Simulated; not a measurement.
# Computed properties of TlSe (I4/mcm)

All numbers come from a plane-wave code. Calculated for a static, non-magnetic cell.

Structure: TlSe (started from an entry of an open crystallographic database), at its r2SCAN+rVV10 minimum. The symmetry is I4/mcm (No. 140, tetragonal); conventional cell a = 8.022 Å, c = 7.028 Å, 28.27 Å³ an atom. Tl is surrounded by 8 Se at 3.43 Å and 2 Tl at 3.51 Å; Tl is surrounded by 4 Se at 2.70 Å and 2 Tl at 3.51 Å; Se is surrounded by 6 Tl at 2.70–3.43 Å.

```yaml
crystal:
  lattice:
    - [-4.01119, 4.01119, 3.51411]
    - [4.01119, -4.01119, 3.51411]
    - [4.01119, 4.01119, -3.51411]
  atoms:
    - { symbol: Tl, position: [0.25000, 0.25000, 0.00000] }
    - { symbol: Tl, position: [0.75000, 0.75000, 0.00000] }
    - { symbol: Tl, position: [0.75000, 0.25000, 0.50000] }
    - { symbol: Tl, position: [0.25000, 0.75000, 0.50000] }
    - { symbol: Se, position: [0.68018, 0.18018, 0.86037] }
    - { symbol: Se, position: [0.18018, 0.31982, 0.50000] }
    - { symbol: Se, position: [0.31982, 0.81982, 0.13963] }
    - { symbol: Se, position: [0.81982, 0.68018, 0.50000] }
```

Band edges at fixed r2SCAN+rVV10 geometry:

| level | k mesh | gap (eV) | kind | edges | least direct gap (eV) |
| --- | --- | --- | --- | --- | --- |
| PBE | 6×6×6 | none (overlap 0.05) | – | – | – |
| PBE+SOC | 6×6×6 | none (overlap 0.08) | – | – | – |
| r2SCAN | 6×6×6 | 0.16 | indirect | M → X–P (0.50) | 0.84 |
| HSE06 | 4×4×4 | 0.48 | indirect | M → X–P (0.50) | 1.07 |

All runs use a smearing of 0.02 eV.
Wave cutoffs: 420 eV, 500 eV (r2SCAN).
Points off the special ones are mesh points or PBE's searched band edges, reused at the other levels.

The HSE06 gap is indirect, 0.48 eV (M to X–P (0.50 of the way from X)), below the direct gap of 1.07 eV at Z. With PBE+SOC the bands overlap by 0.08 eV (counted from 1, band 116 peaks at M and band 117 bottoms out at X–P (0.50 of the way from X)): no gap.

The levels disagree on the kind of gap: indirect with r2SCAN, HSE06; no gap with PBE, PBE+SOC.

Only the levels marked +SOC include spin-orbit coupling.

Gaps or overlaps of about a tenth of an eV are at the limit of these meshes: between the points read a gap can be smaller or closed.

The meshes of the hybrids are coarse, so their gaps aren't converged to the digits shown.

Cost: 6 timed runs behind this (inputs of 8 atoms) needed 16 s to 2 min of wall time each (median 24 s), on 2 threads of AMD EPYC 7R13 (Zen 3), plus one NVIDIA H100 GPU for 2 of the runs. For example: PBE band structure, 21 s on 2 threads; r2SCAN single point, 27 s on 2 threads; r2SCAN+rVV10 relaxation, 71 s on 2 threads; HSE06 single point, 2 min on one NVIDIA H100 GPU, with 2 threads. The times give a sense of scale, and aren't a controlled comparison. The hosts were shared, so the times are rough. The program was a development build.
